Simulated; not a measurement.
# Computed properties of GdSi2Au2

```
Gd Si Au
1.0
    -2.12150    2.12150    5.08235
     2.12150   -2.12150    5.08235
     2.12150    2.12150   -5.08235
Gd Si Au
1 2 2
Direct
  0.00000 0.00000 0.00000
  0.39000 0.39000 0.00000
  0.61000 0.61000 0.00000
  0.75000 0.25000 0.50000
  0.25000 0.75000 0.50000
```

Atom numbers follow the list: Gd1, Si2, Si3, Au4, Au5.

The cell is COD entry 1510414, as deposited and not checked against the literature; nothing was relaxed.

Semilocal functionals without a Hubbard term describe localised f shells poorly; where the shell is localised, the real material differs.

The magnetic state is the one reached from the start moments; no search over orders was made, so it needn't be the ground state.

No spin–orbit coupling, which matters for the heavy atoms here.

All numbers are computed: DFT, PBE, all-electron LAPW, scalar-relativistic; DFT, PBE, PAW with the program's default frozen-core files, scalar-relativistic.

For LAPW: a Γ-centred 8×8×10 k mesh, Fermi–Dirac smearing of 0.08 eV, basis error target 1 meV/atom, spin-polarised from start moments Gd1 7 μB; this mesh doesn't keep the crystal's whole symmetry, which leaves small spurious terms. PAW takes a cutoff of 420 eV at this cell. The runs share mesh, smearing and spin set-up. Values come from LAPW unless marked.

* Density of states at the Fermi level (0.2 eV bin): 1.55 states/eV per cell
* Pressure at this cell: 3.91 GPa
* Largest force: 0.626 eV/Å on Si2
* Löwdin charges (with 0.46 e of the cell spilling out of the atomic basis, so their sizes and signs hang on that basis): Gd1 0.13, Si2 -0.48, Au4 0.64 e
* Band gap: none: bands cross the Fermi level, a metal
* Moments in the spheres: Gd1 6.92, Si2 -0.02, Au4 -0.01 μB
* Bader charges (from the PAW run): Gd1 +1.54, Si2 +0.09, Au4 -0.86 e
* Volume per atom: 18.30 Å³

Q: Give the computed value. Moment of the cell.

A: 6.91 μB.

Q: Stress xx, yy, zz (compression positive): what does the calculation give?

A: 3.25, 3.25, 5.23 GPa.

Cost: of two timed runs behind this (inputs of 5 atoms), the shorter needed 55 s of wall time and the longer 5.2 min, on 2 threads (processor not recorded). The program was a development build.
